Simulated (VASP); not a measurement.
# CeN (Fm-3m) in VASP: a series of runs

One crystal, CeN, is run at these levels: LDA, r2SCAN; tasks: electric field gradients.

Everything below comes from runs of VASP 6.6.1. Logs are shortened: lines on timing, memory, paths and dates and some standing lists are left out, and cuts for length are marked.

### 1 Starting point

Symmetry: Fm-3m, No. 225, cubic system. The conventional cell has a = 5.011 Å, b = 5.011 Å, c = 5.011 Å, α = 90.00°, β = 90.00°, γ = 90.00°. Ce (site symmetry m-3m) is surrounded by 6 N at 2.51 Å. N (site symmetry m-3m) has 6 Ce at 2.51 Å as nearest neighbours.

### 2 Electric field gradients, LDA, collinear spin, typed start

Input file INCAR:

```
SYSTEM = CeN
ALGO = Fast
EDIFF = 1E-8
ENCUT = 520
GGA = CA
ISIF = 2
ISMEAR = -1
ISPIN = 2
LASPH = .True.
LCHARG = .False.
LEFG = .True.
LMAXMIX = 6
LORBIT = 11
LREAL = .False.
LWAVE = .False.
MAGMOM = 1 0
NBANDS = 20
NELM = 150
PREC = Accurate
SIGMA = 0.05
```

Input file KPOINTS:

```
k-points
0
Gamma
  11 11 11
  0 0 0
```

Input file POSCAR:

```
CeN
1.0
    0.0000000000      2.5055000000      2.5055000000
    2.5055000000      0.0000000000      2.5055000000
    2.5055000000      2.5055000000      0.0000000000
Ce N
1 1
Direct
    0.0000000000      0.0000000000      0.0000000000
    0.5000000000      0.5000000000      0.5000000000
```

Potentials or basis: VASP PAW LDA potentials, release 64 (Ce, N).

Run with:

```console
$ cat potpaw_LDA.64/Ce/POTCAR potpaw_LDA.64/N/POTCAR > POTCAR
$ mpirun -np 1 vasp_std > vasp.out
```

OUTCAR:

```text
SYSTEM = CeN
   EDIFF = 1E-8
   ENCUT = 520
   GGA = CA
   ISIF = 2
   ISMEAR = -1
   ISPIN = 2
   LASPH = .True.
   LORBIT = 11
   LREAL = .False.
   NELM = 150
   PREC = Accurate

 ion  position               nearest neighbor table
   1  0.000  0.000  0.000-
   2  0.500  0.500  0.500-

  LATTYP: Found a face centered cubic cell.
 ALAT       =     5.0110000000

  Lattice vectors:

 A1 = (   0.0000000000,   2.5055000000,   2.5055000000)
 A2 = (   2.5055000000,   0.0000000000,   2.5055000000)
 A3 = (   2.5055000000,   2.5055000000,   0.0000000000)

Analysis of symmetry for initial positions (statically):
=====================================================================
 Subroutine PRICEL returns:
 Original cell was already a primitive cell.

 Routine SETGRP: Setting up the symmetry group for a
 face centered cubic supercell.

 Subroutine GETGRP returns: Found 48 space group operations
 (whereof 48 operations were pure point group operations)
 out of a pool of 48 trial point group operations.

The static configuration has the point symmetry O_h .

Analysis of symmetry for dynamics (positions and initial velocities):
=====================================================================
 Subroutine PRICEL returns:
 Original cell was already a primitive cell.

 Routine SETGRP: Setting up the symmetry group for a
 face centered cubic supercell.

 Subroutine GETGRP returns: Found 48 space group operations
 (whereof 48 operations were pure point group operations)
 out of a pool of 48 trial point group operations.

The dynamic configuration has the point symmetry O_h .

Analysis of structural, dynamic, and magnetic symmetry:
=====================================================================
 Subroutine PRICEL returns:
 Original cell was already a primitive cell.

 Routine SETGRP: Setting up the symmetry group for a
 face centered cubic supercell.

 Subroutine GETGRP returns: Found 48 space group operations
 (whereof 48 operations were pure point group operations)
 out of a pool of 48 trial point group operations.

The overall configuration has the point symmetry O_h .

 Subroutine INISYM returns: Found 48 space group operations
 (whereof 48 operations are pure point group operations),
 and found     1 'primitive' translations

----------------------------------------------------------------------------------------

                                     Primitive cell

  volume of cell :      31.4567

  direct lattice vectors                    reciprocal lattice vectors
     0.000000000  2.505500000  2.505500000    -0.199560966  0.199560966  0.199560966
     2.505500000  0.000000000  2.505500000     0.199560966 -0.199560966  0.199560966
     2.505500000  2.505500000  0.000000000     0.199560966  0.199560966 -0.199560966

  length of vectors
     3.543312081  3.543312081  3.543312081     0.345649732  0.345649732  0.345649732

  position of ions in fractional coordinates (direct lattice)
     0.000000000  0.000000000  0.000000000
     0.500000000  0.500000000  0.500000000

  ion indices of the primitive-cell ions
   primitive index   ion index
                 1           1
                 2           2

----------------------------------------------------------------------------------------

 KPOINTS: k-points

Automatic generation of k-mesh.
 Grid dimensions read from file:
 generate k-points for:   11   11   11

 Generating k-lattice:

  Cartesian coordinates                     Fractional coordinates (reciprocal lattice)
    -0.018141906  0.018141906  0.018141906     0.090909091  0.000000000  0.000000000
     0.018141906 -0.018141906  0.018141906     0.000000000  0.090909091  0.000000000
     0.018141906  0.018141906 -0.018141906     0.000000000  0.000000000  0.090909091

  Length of vectors
     0.031422703  0.031422703  0.031422703
[... 59 lines left out ...]
   NFREE  =      0    steps in history (QN), initial steepest desc. (CG)
   ISIF   =      2    stress and relaxation
   ISYM   =      2    0-nonsym 1-usesym 2-fastsym
   POTIM  = 0.5000    time-step for ionic-motion
   TEBEG  =    0.0;   TEEND  =   0.0 temperature during run
   PSTRESS=    0.0 pullay stress
   NELECT =      17.0000    total number of electrons
   NUPDOWN=      -1.0000    fix difference up-down
   EMIN   =  10.00;   EMAX   =-10.00  energy-range for DOS
   EFERMI =   0.00;   METHOD = LEGACY
   ISMEAR =    -1;   SIGMA  =   0.05  broadening in eV -4-tet -1-fermi 0-gaus
   EFERMI_NEDOS =   21; number of points for ismear=-14 and -15
   IALGO  =     68    algorithm
   IMIX   =      4    mixing-type and parameters
     AMIX     =   0.40;   BMIX     =  1.00
     AMIX_MAG =   1.60;   BMIX_MAG =  1.00
  volume/ion in A,a.u.               =      15.73       106.14
  Fermi-wavevector in a.u.,A,eV,Ry     =   1.333481  2.519913 24.193482  1.778171
  Thomas-Fermi vector in A             =   2.462336
   LORBIT       =     11    0 simple, 1 ext, 2 COOP (PROOUT), +10 PAW based schemes
   GGA     = CA    functional components
   LHFCALC =     F    Hartree Fock is set to
   AEXX    =    0.0000 exact exchange contribution
   IVDW    =     0    specifies the selected vdW correction
   LEPSILON=     F    determine dielectric tensor
   LRPA    =     F    only Hartree local field effects (RPA)
 spin polarized calculation
 RMM-DIIS sequential band-by-band and
  energy-cutoff  :      520.00
  volume of cell :       31.46
 maximum number of plane-waves:       875
   NGX = 13   NGY = 13   NGZ = 13

 number of electron      16.9999999 magnetization       0.0000214

 number of electron      16.9999999 magnetization      -0.0000024

 Free energy of the ion-electron system (eV)
  ---------------------------------------------------
  ext. energy  EPLUGINS =         0.00000000
  ---------------------------------------------------
  free energy    TOTEN  =       -19.07898689 eV

  energy without entropy =      -19.05495911  energy(sigma->0) =      -19.06697300

 E-fermi :   8.5241     XC(G=0): -12.0517

 val. band max:        8.5227562054   @ k =  -0.1818   0.2727   0.0909
 cond. band min:       8.5365474478   @ k =   0.0909   0.0000   0.0000
 fundamental gap:      0.0137912424
 Fermi energy:         8.5241306226

 spin component 1

 k-point     1 :       0.0000    0.0000    0.0000
  band No.  band energies     occupation
      1     -25.5604      1.00000
      2      -7.3888      1.00000
      3      -7.3888      1.00000
      4      -7.3888      1.00000
      5      -4.4883      1.00000
      6       6.5000      1.00000
[... 541 lines left out ...]
     19      14.1330      0.00000
     20      16.6427      0.00000

 [... further k-points ...]

 spin component 2

 k-point     1 :       0.0000    0.0000    0.0000
  band No.  band energies     occupation
      1     -25.5604      1.00000
      2      -7.3888      1.00000
      3      -7.3888      1.00000
      4      -7.3888      1.00000
      5      -4.4883      1.00000
      6       6.5000      1.00000
[... 541 lines left out ...]
     19      14.1330      0.00000
     20      16.6427      0.00000

 [... further k-points ...]

------------------------ aborting loop because EDIFF is reached ----------------------------------------

  FORCE on cell =-STRESS in cart. coord.  units (eV):
  Direction    XX          YY          ZZ          XY          YZ          ZX
  --------------------------------------------------------------------------------------
  -------------------------------------------------------------------------------------
  Total       -0.8728254     -0.8728254     -0.8728254      0.0000000     -0.0000000      0.0000000
  in kB      -44.4554209    -44.4554209    -44.4554209      0.0000000     -0.0000000      0.0000000
  external PRESSURE =     -44.4554209 kB  Pullay stress =       0.0000000 kB

 VOLUME and BASIS-vectors are now :
 -----------------------------------------------------------------------------
  energy-cutoff  :      520.00
  volume of cell :       31.46
      direct lattice vectors                 reciprocal lattice vectors
     0.000000000  2.505500000  2.505500000    -0.199560966  0.199560966  0.199560966
     2.505500000  0.000000000  2.505500000     0.199560966 -0.199560966  0.199560966
     2.505500000  2.505500000  0.000000000     0.199560966  0.199560966 -0.199560966

 POSITION                                       TOTAL-FORCE (eV/Angst)
 -----------------------------------------------------------------------------------
      0.00000      0.00000      0.00000        -0.000000      0.000000      0.000000
      2.50550      2.50550      2.50550         0.000000     -0.000000     -0.000000
 -----------------------------------------------------------------------------------
    total drift:                                0.000000      0.000000      0.000000

  FREE ENERGIE OF THE ION-ELECTRON SYSTEM (eV)
  ---------------------------------------------------
  free  energy   TOTEN  =       -19.0789868950 eV

  energy  without entropy=      -19.0549591148  energy(sigma->0) =      -19.06697300

 Electric field gradients (V/A^2)
---------------------------------------------------------------------
 ion       V_xx      V_yy      V_zz      V_xy      V_xz      V_yz
---------------------------------------------------------------------
   1      -0.000    -0.000     0.000    -0.000    -0.000    -0.000
   2       0.000     0.000    -0.000    -0.000    -0.000    -0.000
---------------------------------------------------------------------

 Electric field gradients after diagonalization (V/A^2)
 (convention: |V_zz| > |V_xx| > |V_yy|)
----------------------------------------------------------------------
 ion       V_xx      V_yy      V_zz     asymmetry (V_yy - V_xx)/ V_zz
----------------------------------------------------------------------
   1       0.000     0.000    -0.000       0.000
   2       0.000     0.000    -0.000       0.000
----------------------------------------------------------------------

           NMR quadrupolar parameters

 Cq : quadrupolar parameter    Cq=e*Q*V_zz/h
 eta: asymmetry parameters     (V_yy - V_xx)/ V_zz
 Q  : nuclear electric quadrupole moment in mb (millibarn)
----------------------------------------------------------------------
 ion       Cq(MHz)       eta       Q (mb)
----------------------------------------------------------------------
   1      -0.000       0.000       1.000
   2      -0.000       0.000       1.000
----------------------------------------------------------------------

 total charge

# of ion       s       p       d       f       tot
--------------------------------------------------
    1        2.035   5.753   1.007   0.964   9.759
    2        1.256   2.342   0.000   0.000   3.599
--------------------------------------------------
tot          3.292   8.095   1.007   0.964  13.358

 magnetization (x)

# of ion       s       p       d       f       tot
--------------------------------------------------
    1       -0.000   0.000  -0.000  -0.000  -0.000
    2        0.000   0.000   0.000   0.000   0.000
--------------------------------------------------
tot         -0.000   0.000  -0.000  -0.000  -0.000
```

It took 5.1 min on 1 thread of Intel Xeon Platinum 8488C (Sapphire Rapids), shared host; peak memory 0.21 GiB.

What came out:

| Property | Result |
| --- | --- |
| Free energy | -19.0790 eV |
| Pressure | -4.4 GPa |
| Band gap on the k mesh | none (metal or under the smearing width) |
| Net moment | 0.00 μB per cell |
| Valence electrons inside the program's atomic spheres | Ce 9.76; N 3.60 |

Levels at points of the mesh, in eV from the Fermi level:
Spin up:
```tsv
k point	band 5	band 6	band 7	band 8	band 9	band 10	band 11	band 12	band 13	band 14
(0.00, 0.00, 0.00)	-13.01	-2.02	-2.02	-2.02	0.06	0.86	0.86	0.86	1.89	1.89
```
Spin down:
```
           k point  band 6  band 7  band 8  band 9  band 10  band 11  band 12  band 13
(0.00, 0.00, 0.00)   -2.02   -2.02   -2.02    0.06     0.86     0.86     0.86     1.89
```

Electric field gradients, principal values (V/Å²):
```
atom    Vxx    Vyy    Vzz
1 Ce  0.000  0.000  0.000
 2 N  0.000  0.000  0.000
```

Caveat: the magnetic or orbital state may not be the lowest; spin-orbit coupling is left out, which moves the levels of the heavy elements; without U or exact exchange the f levels are misplaced, which can shift volumes.

### 3 Electric field gradients, r2SCAN, collinear spin, typed start

POSCAR is that of step 2.

Input file INCAR.step1:

```
  PREC = Accurate
  ENCUT = 520
  ISMEAR = -1
  SIGMA = 0.05
  LREAL = F
  LASPH = T
  NELM = 150
  ISPIN = 2
  MAGMOM = 1 0
  LMAXMIX = 6
  NBANDS = 20
  GGA = PE
  ALGO = Normal
  EDIFF = 1E-4
  LWAVE = T
  LCHARG = F
```

Input file INCAR.step2:

```
  PREC = Accurate
  ENCUT = 520
  EDIFF = 1E-8
  ISMEAR = -1
  SIGMA = 0.05
  LREAL = F
  LASPH = T
  NELM = 150
  ALGO = Normal
  ISIF = 2
  LWAVE = F
  LCHARG = F
  ISPIN = 2
  MAGMOM = 1 0
  LORBIT = 11
  LMAXMIX = 6
  METAGGA = R2SCAN
  LMIXTAU = T
  LEFG = T
  NBANDS = 20
  ISTART = 1
```

Input file KPOINTS:

```
regular mesh
0
Gamma
  11 11 11
```

Potentials or basis: VASP PAW PBE potentials, release 64 (Ce, N).

Run with:

```console
$ cat potpaw_PBE.64/Ce/POTCAR potpaw_PBE.64/N/POTCAR > POTCAR
$ cp INCAR.step1 INCAR
$ mpirun -np 1 vasp_std > vasp.out
$ cp INCAR.step2 INCAR
$ mpirun -np 1 vasp_std > vasp.out
```

OUTCAR:

```text
PREC = Accurate
   ENCUT = 520
   EDIFF = 1E-8
   ISMEAR = -1
   LREAL = F
   LASPH = T
   NELM = 150
   ISIF = 2
   ISPIN = 2
   LORBIT = 11
   METAGGA = R2SCAN
   ISTART = 1

 ion  position               nearest neighbor table
   1  0.000  0.000  0.000-
   2  0.500  0.500  0.500-

  LATTYP: Found a face centered cubic cell.
 ALAT       =     5.0110000000

  Lattice vectors:

 A1 = (   0.0000000000,   2.5055000000,   2.5055000000)
 A2 = (   2.5055000000,   0.0000000000,   2.5055000000)
 A3 = (   2.5055000000,   2.5055000000,   0.0000000000)

Analysis of symmetry for initial positions (statically):
=====================================================================
 Subroutine PRICEL returns:
 Original cell was already a primitive cell.

[... 1327 lines left out ...]
 -----------------------------------------------------------------------------------
    total drift:                                0.000000      0.000000      0.000000

  FREE ENERGIE OF THE ION-ELECTRON SYSTEM (eV)
  ---------------------------------------------------
  free  energy   TOTEN  =       -43.4104657214 eV

  energy  without entropy=      -43.3913457069  energy(sigma->0) =      -43.40090571

 Electric field gradients (V/A^2)
---------------------------------------------------------------------
 ion       V_xx      V_yy      V_zz      V_xy      V_xz      V_yz
---------------------------------------------------------------------
   1      -0.000    -0.000    -0.000    -0.000    -0.000    -0.000
   2      -0.000    -0.000    -0.000    -0.000    -0.000    -0.000
---------------------------------------------------------------------

 Electric field gradients after diagonalization (V/A^2)
 (convention: |V_zz| > |V_xx| > |V_yy|)
----------------------------------------------------------------------
 ion       V_xx      V_yy      V_zz     asymmetry (V_yy - V_xx)/ V_zz
----------------------------------------------------------------------
   1       0.000     0.000    -0.000       0.000
   2       0.000     0.000    -0.001       0.000
----------------------------------------------------------------------

           NMR quadrupolar parameters

 Cq : quadrupolar parameter    Cq=e*Q*V_zz/h
 eta: asymmetry parameters     (V_yy - V_xx)/ V_zz
 Q  : nuclear electric quadrupole moment in mb (millibarn)
----------------------------------------------------------------------
 ion       Cq(MHz)       eta       Q (mb)
----------------------------------------------------------------------
   1      -0.000       0.000       1.000
   2      -0.000       0.000       1.000
----------------------------------------------------------------------

 total charge

# of ion       s       p       d       f       tot
--------------------------------------------------
    1        2.087   5.792   0.996   0.914   9.788
    2        1.274   2.405   0.000   0.000   3.679
--------------------------------------------------
tot          3.361   8.197   0.996   0.914  13.467

 magnetization (x)

# of ion       s       p       d       f       tot
--------------------------------------------------
    1        0.000  -0.000  -0.000   0.000   0.000
    2        0.000  -0.000   0.000   0.000  -0.000
--------------------------------------------------
tot          0.000  -0.000  -0.000   0.000   0.000
```

OUTCAR.step1:

```text
PREC = Accurate
   ENCUT = 520
   ISMEAR = -1
   LREAL = F
   LASPH = T
   NELM = 150
[... 1346 lines left out ...]
 -----------------------------------------------------------------------------------
      0.00000      0.00000      0.00000        -0.000000     -0.000000     -0.000000
      2.50550      2.50550      2.50550         0.000000      0.000000      0.000000
 -----------------------------------------------------------------------------------
    total drift:                                0.000000      0.000000      0.000000

  FREE ENERGIE OF THE ION-ELECTRON SYSTEM (eV)
  ---------------------------------------------------
  free  energy   TOTEN  =       -17.2572780936 eV

  energy  without entropy=      -17.2347221186  energy(sigma->0) =      -17.24600011
```

It took 5.7 min on 1 thread of Intel Xeon Platinum 8488C (Sapphire Rapids), shared host; peak memory 0.24 GiB.

Results:

* Free energy: -43.4105 eV
* Pressure: 2.6 GPa
* Band gap on the k mesh: none (metal or under the smearing width)
* Net moment: 0.00 μB per cell
* Valence electrons inside the program's atomic spheres: Ce 9.79; N 3.68

Electric field gradients, principal values (V/Å²):
```
atom    Vxx    Vyy     Vzz
1 Ce  0.000  0.000   0.000
 2 N  0.000  0.000  -0.001
```

Caveat: the magnetic or orbital state may not be the lowest; the PAW data sets were made with another functional, which shifts forces and pressure a little; spin-orbit coupling is left out, which moves the levels of the heavy elements; without U or exact exchange the f levels are misplaced, which can shift volumes. With open d or f shells a metallic result of r2SCAN can be an artefact of self-interaction; +U or a hybrid may open a gap.
